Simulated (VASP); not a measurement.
BeSe:

```
Se Be
1.0
     0.00000    2.53500    2.53500
     2.53500    0.00000    2.53500
     2.53500    2.53500    0.00000
Se Be
1 1
Direct
  0.75000 0.75000 0.75000
  0.00000 0.00000 0.00000
```

| Item | Value |
| --- | --- |
| Program | VASP 6.6.1 |
| Task | relaxation of cell and atoms |
| Functional | HSE06 |
| Potentials or basis | VASP PAW PBE potentials, release 64 (Se, Be) |
| Cutoff | 600 eV |
| k mesh | 6 × 6 × 6 |
| Occupations | gaussian, width 0.02 eV |
| Spin | no spin polarisation |

At the start: pressure 3.9 GPa; volume 16.29 Å³/atom.

Problem. Where does the relaxation end?

Solution. Over 3 steps the energy falls by 8.6 meV/atom and the volume is 17.02 Å³/atom (+4.5 %); space group F-43m (No. 216, to 0.05 Å).

Step by step:
```tsv
step	energy change (eV)	largest force (eV/Å)	pressure (GPa)	volume (Å³)
1	0.0000	0.0000	3.88	32.58
2	-0.0158	0.0000	-0.97	34.48
3	-0.0172	0.0000	-0.01	34.05
```

Final structure:
```
CELL_PARAMETERS angstrom
0.00000 2.57248 2.57248
2.57248 0.00000 2.57248
2.57248 2.57248 0.00000
ATOMIC_POSITIONS crystal
Se 0.75000 0.75000 0.75000
Be 0.00000 0.00000 0.00000
```

Caveat: the PAW data sets were made with another functional, which shifts forces and pressure a little.

Timing: the HSE06 cell relaxation behind this (2 atoms in its input) took 2.7 min of wall time on 4 MPI ranks of Intel Xeon Platinum 8259CL (Skylake/Cascade Lake). Command: `mpirun -np 4 vasp_std > vasp.out`. The host was shared with other jobs, which can slow a run.
